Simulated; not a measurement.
The system is LuAs.

```xyz
2
Lattice="0.0000 2.8382 2.8382 2.8382 0.0000 2.8382 2.8382 2.8382 0.0000" Properties=species:S:1:pos:R:3 pbc="T T T"
Lu    2.8382    2.8382    2.8382
As    0.0000    0.0000    0.0000
```

The cell is a database's computed one.

- Program: an electronic-structure code
- Task: relaxation of cell and atoms
- Functional: PBE
- Dispersion: D3(BJ)
- Potentials or basis: built-in PAW
- Cutoff: 420 eV (not typed: the program's choice for these potentials)
- k mesh: 8 × 8 × 8
- Occupations: fermi-dirac, width 0.05 eV
- Spin: no spin polarisation

At the start: volume 22.86 Å³/atom.

Question: Where does the relaxation end?

Answer: It ends after 4 steps and the volume is 22.25 Å³/atom (-2.7 %); space group Fm-3m (No. 225, to 0.05 Å).

Step by step:
```csv
step,energy change (eV),largest force (eV/Å),volume (Å³)
1,0.0000,0.0000,45.73
2,-0.0089,0.0000,44.55
3,-0.0090,0.0000,44.50
4,-0.0087,0.0000,44.50
```

Final structure:
```
Lu As
1.0
     0.00000    2.81256    2.81256
     2.81256    0.00000    2.81256
     2.81256    2.81256    0.00000
Lu As
1 1
Cartesian
  2.8126 2.8126 2.8126
  0.0000 0.0000 0.0000
```

Caveat: the plane-wave basis is chosen anew once the cell has moved, so the energies of steps on either side of that aren't comparable; pairwise dispersion overbinds metals, which lowers pressure and volume.

Cost: the PBE+D3(BJ) cell relaxation behind this (2 atoms in its input) took 6.2 s of wall time on 2 threads of Arm Neoverse V1, with a peak memory of 0.35 GiB. Command: `dft run input.yaml --threads 2 --pin off --max-ram 5632MiB --backend cpu --events-out ev --progress --plain --runs-dir out`. The host was shared with other jobs. The program was a development build.
